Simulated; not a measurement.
# BaS: all-electron results

```yaml
crystal:
  lattice:
    - [0.00000, 3.22568, 3.22568]
    - [3.22568, 0.00000, 3.22568]
    - [3.22568, 3.22568, 0.00000]
  atoms:
    - { symbol: Ba, position: [0.00000, 0.00000, 0.00000] }
    - { symbol: S, position: [0.50000, 0.50000, 0.50000] }
```

Atoms are numbered in the order listed.

Structure from Materials Project entry mp-1500 (possibly hypothetical), not relaxed further.

No spin–orbit coupling, which matters for the heavy atoms here.

All numbers are computed: DFT, r2SCAN, all-electron LAPW, scalar-relativistic; DFT, r2SCAN, PAW with the program's default frozen-core files, scalar-relativistic.

For LAPW: a Γ-centred 7×7×7 k mesh, Fermi–Dirac smearing of 0.02 eV, basis error target 1 meV/atom, no spin polarisation. PAW takes a cutoff of 500 eV at this cell (files made with PBE, cores remade for this functional). The runs share mesh, smearing and spin set-up. Values come from LAPW unless marked.

| Property | Result |
| --- | --- |
| Pressure at this cell | -0.53 GPa |
| Band gap | 2.60 eV, indirect from Γ to X (0.5, 0, 0.5) |
| Smallest direct gap on the path | 2.72 eV |
| Löwdin charges (with 0.26 e of the cell spilling out of the atomic basis, so their sizes and signs hang on that basis) | Ba1 1.62, S2 -1.36 e |
| Bader charges (from the PAW run) | Ba1 +1.48, S2 -1.48 e |
| Volume per atom | 33.56 Å³ |

Cost: of two timed runs behind this (inputs of 2 atoms), the shorter took 9.8 s of wall time and the longer 15 s, on one thread (processor not recorded). The program was a development build.
